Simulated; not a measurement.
Pt on a mismatched substrate

Theory: DFT r2SCAN, scalar-relativistic, plane waves, PAW. (500 eV cutoff, 18×18×14 k-mesh, Gaussian smearing of 0.10 eV, no spin polarisation)

The relaxed crystal:

```yaml
crystal:
  lattice:
    - [1.97011, 1.97011, 0.00000]
    - [-1.97011, 1.97011, 0.00000]
    - [0.00000, 0.00000, 3.94022]
  atoms:
    - { symbol: Pt, position: [0.00000, 0.00000, 0.00000] }
    - { symbol: Pt, position: [0.50000, 0.50000, 0.50000] }
```

The a-b plane is strained alike in both directions, as on a substrate, while c and the atoms relax within the symmetry that the strain leaves. Stress is positive in compression; energies are free energies at the smearing used, per atom. In a metal the modulus and the response of c depend on the k mesh and the smearing, and in simple metals such as Al they can be off by tens of per cent.

Spin–orbit coupling is left out, which can shift energies with elements as heavy as these.

```
strain (%) c (Å)  σ in plane (GPa)  ΔE (meV/atom)
      -3.0  4.1109              9.00          23.37
      -2.0  4.0535              5.48           9.44
      -1.0  3.9981              2.33           2.05
      +0.0  3.9402             -0.06           0.00
      +1.0  3.8808             -1.88           1.89
      +2.0  3.8208             -3.23           6.79
      +3.0  3.7590             -4.03          13.74
```

Get the biaxial modulus twice, from the stresses and from the energies of the innermost pair.

From stress: M = −Δσ/Δε = (2.33 − (-1.88)) / 0.020 = 210 GPa. Two in-plane directions each store σε/2, so the energy density is Mε²: M = (mean ΔE)/(V ε²) = 1.97 meV / (15.293 Å³ × 0.010²) × 0.16022 GPa Å³/meV = 207 GPa. The two agree.

How well does Mε², with M from the stresses, predict the outermost points?

18.1 meV predicted against 23.4 computed at -3.0 %; 18.1 meV predicted against 13.7 computed at +3.0 %. Compression costs more than stretching, the usual sign of bonds that stiffen as they shorten.

How does c respond, and up to what thickness can a film with 1 % or 2 % misfit stay coherent on a thick substrate?

c answers with ε_c = −1.49 ε. In an isotropic solid that ratio is 2ν/(1 − ν), so ν = r/(2 + r) = 0.43. A film of thickness h stores Mε²h per area, 21.0 mJ/m² per nm at 1 %. The Matthews–Blakeslee balance for pure edge misfit dislocations, h = b/(8πf(1 + ν)) × (ln(h/b) + 1), with b taken as the in-plane vector a = 2.79 Å, solved by iteration, gives 2.5 nm at f = 1 % and 0.8 nm at 2 %. This is an isotropic estimate in which the moduli cancel; the real Burgers vector, glide system, anisotropy and slow kinetics can shift it by a factor of a few, mostly upward.

Platinum resists a change of volume much more than a change of shape: c contracts under in-plane tension and expands under compression, offsetting most, though not all, of the change in area. This is typical of a late transition metal, whose nearly full d shell and compressed sp electrons make it stiff against volume change, while close-packed metallic bonding offers less resistance to shear.

The asymmetry between tension and compression probably reflects more than the stiffening of shortened bonds. In-plane stretching with c free to relax carries the fcc lattice along the Bain path towards bcc, where the energy curve flattens, while compression leads away from it. This fits the stress, which rises ever more slowly towards +3.0 %. A single harmonic modulus therefore serves small misfits of either sign, but at 2 % a compressed film already stores clearly more energy than a stretched one, a difference the coherence estimate can't register. At 0.8 nm the film is only a few atomic layers thick, so surface stress and bonding to the substrate could matter as much as bulk elasticity.

Wall times with 2 atoms in the input, where recorded: r2SCAN single point, 22 s on one thread of AMD EPYC 7R43 (Zen 3); r2SCAN cell relaxation (6 runs), 2.3 to 3.8 min each on one thread of Intel Xeon Platinum 8259CL (Skylake/Cascade Lake). Launch command: `dft run input.yaml --threads 1 --pin off --max-ram 2560MiB --backend cpu --events-out ev --progress --plain --runs-dir out`. Each time covers all that its run computed. The hosts were shared, so the times are rough. The program was a development build.
